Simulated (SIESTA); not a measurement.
The system is TiAu.

```
Au Ti
1.0
     3.25400    0.00000    0.00000
     0.00000    3.25400    0.00000
     0.00000    0.00000    3.25400
Au Ti
1 1
Cartesian
  0.0000 0.0000 0.0000
  1.6270 1.6270 1.6270
```

Measurements of this composition are mostly on another form, of space group No. 51.

Base run:

* Program: SIESTA 5.4.2
* Functional: PBEsol
* Potentials or basis: PseudoDojo 0.4 standard (PBEsol files, fully relativistic)
* Basis: DZP (energy shift 0.003 Ry; two zetas on semicore shells)
* Grid cutoff: 800 Ry
* Energy shift: 0.003 Ry
* k mesh: 6 × 6 × 6
* Occupations: fermi-dirac, width 0.05 eV
* Spin: non-collinear spin, zero start, spin-orbit coupling
* Starting moments: [[0.0, 0.0, 0.0], [0.0, 0.0, 0.0]] μB

Its results: band gap on the k mesh none (metal or under the smearing width); pressure -7.6 GPa.

Task: The run is repeated on the same cell with these changes: potentials or basis from PseudoDojo 0.4 standard (PBEsol files, fully relativistic) to PseudoDojo 0.4 standard (PBEsol files); spin from non-collinear spin, zero start, spin-orbit coupling to no spin polarisation. What comes out?

Result: Band gap on the k mesh none (metal or under the smearing width); pressure -4.5 GPa.

Caveats: short orbitals over semicore shells can move pressures by several GPa; the basis of atomic orbitals isn't converged, which shifts pressures, moduli and gaps; spin-orbit coupling is left out, which moves the levels of the heavy elements (some runs).

Wall time of the runs with 2 atoms in the input: PBEsol band structure, 68 s; PBEsol band structure with spin-orbit coupling, 3 min. They ran on one thread of Intel Xeon Platinum 8375C (Ice Lake). Launch command of the longer: `siesta < TiAu.fdf > TiAu.out 2>&1`. The times give a sense of scale, and aren't a controlled comparison. The hosts were shared with other jobs, which can slow a run.
